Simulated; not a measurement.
**IrO2: pressure against volume**

One table from this session's results is given with a row withheld; the runs are named, their logs left out.

Computed with an electronic-structure code (DFT PBE, scalar-relativistic, unless a step's input says otherwise).

### The structure to begin with

It takes space group P4_2/mnm (No. 136, tetragonal). Conventional cell: a = 4.499 Å, b = 4.499 Å, c = 3.146 Å, α = 90.00°, β = 90.00°, γ = 90.00°. Ir (site symmetry mmm) is surrounded by 6 O at 1.98 Å. Around O (site symmetry m2m) lie 3 Ir at 1.98 Å.

Structure file:

```cif
data_structure
_symmetry_space_group_name_H-M 'P4_2/mnm'
_symmetry_Int_Tables_number 136
_cell_length_a 4.4990
_cell_length_b 4.4990
_cell_length_c 3.1460
_cell_angle_alpha 90.000
_cell_angle_beta 90.000
_cell_angle_gamma 90.000
_cell_volume 63.68
loop_
_atom_site_label
_atom_site_type_symbol
_atom_site_symmetry_multiplicity
_atom_site_Wyckoff_symbol
_atom_site_fract_x
_atom_site_fract_y
_atom_site_fract_z
_atom_site_occupancy
Ir1 Ir 2 a 0.00000 0.00000 0.00000 1
O1 O 4 f 0.31100 0.31100 0.00000 1
```

The file gives the conventional cell by its symmetry; the runs use the cell typed in the input.

Atoms are numbered in the order of the input: Ir1, Ir2, O3, O4, O5, O6.

Set-up of the first run:

File input.yaml:

```yaml
crystal:
  lattice:
    - [4.438195249, 0.0, 0.0]
    - [0.0, 4.438195249, 0.0]
    - [0.0, 0.0, 3.1034812743]
  atoms:
    - { symbol: Ir, position: [0.0, 0.0, 0.0] }
    - { symbol: Ir, position: [0.5, 0.5, 0.5] }
    - { symbol: O, position: [0.311, 0.311, 0.0] }
    - { symbol: O, position: [0.189, 0.811, 0.5] }
    - { symbol: O, position: [0.689, 0.689, 0.0] }
    - { symbol: O, position: [0.811, 0.189, 0.5] }
kpoints:
  mp_grid: { grid: [8, 8, 11] }
  band_path:
    path:
      - [0.0, 0.0, 0.0]
      - [0.0, 0.5, 0.0]
      - [0.5, 0.5, 0.0]
      - [0.0, 0.0, 0.0]
      - [0.0, 0.0, 0.5]
      - [0.0, 0.5, 0.5]
      - [0.5, 0.5, 0.5]
      - [0.0, 0.0, 0.5]
      - [0.0, 0.5, 0.0]
    npoints: 5
scf:
  occupations: { method: fermi_dirac, width: 0.05 }
hamiltonian:
  xc: pbe
  pseudopotentials: { kind: all_electron, lapw: { basis_error: 0.0005 } }
output:
  forces: true
  stress: true
  eigenvalues: true
```

The run is started by

```sh
$ dft run input.yaml --threads 2 --pin off --max-ram 6144MiB --backend cpu --events-out ev --progress --plain --runs-dir out
```

Among the steps run: Volume × 0.96, LAPW; Volume × 0.96, PAW; Volume × 0.96, crystal datasets; Volume × 0.99, LAPW; Volume × 0.99, PAW; Volume × 0.99, crystal datasets; Volume × 1.02, LAPW; Volume × 1.02, PAW; Volume × 1.02, crystal datasets; Volume × 1.06, LAPW; Volume × 1.06, PAW; Volume × 1.06, crystal datasets.

One table of the session follows, with a row left open; its other results are not shown here.

It belongs to the step «The equation of state». 

| method | volume (Å³/atom) | largest force (eV/Å) |
| --- | --- | --- |
| LAPW | 10.189 | 0.805 |
| LAPW | 10.507 | 0.673 |
| LAPW | 10.825 | 0.555 |
| LAPW | 11.250 | 0.415 |
| PAW | 10.189 | ? |
| PAW | 10.507 | 0.667 |
| PAW | 10.825 | 0.550 |
| PAW | 11.250 | 0.411 |
| crystal datasets | 10.189 | 0.805 |
| crystal datasets | 10.507 | 0.673 |
| crystal datasets | 10.825 | 0.555 |
| crystal datasets | 11.250 | 0.415 |

**Question.** Estimate the row for PAW, 10.189.

The run gave: largest force (eV/Å): 0.798. In the column «largest force (eV/Å)» it lies between crystal datasets, 10.507 (0.673) and LAPW, 10.189 (0.805).

Limits of these values: Warnings in the runs' records: gradients without spin orbit, crystal datasets made.

Time and hardware: 12 timed runs behind this (inputs of 6 atoms) took 3.9 s to 2 min of wall time each (median 62 s), on 2 threads of Intel Xeon Platinum 8488C (Sapphire Rapids). The hosts were shared, and the program was a development build.
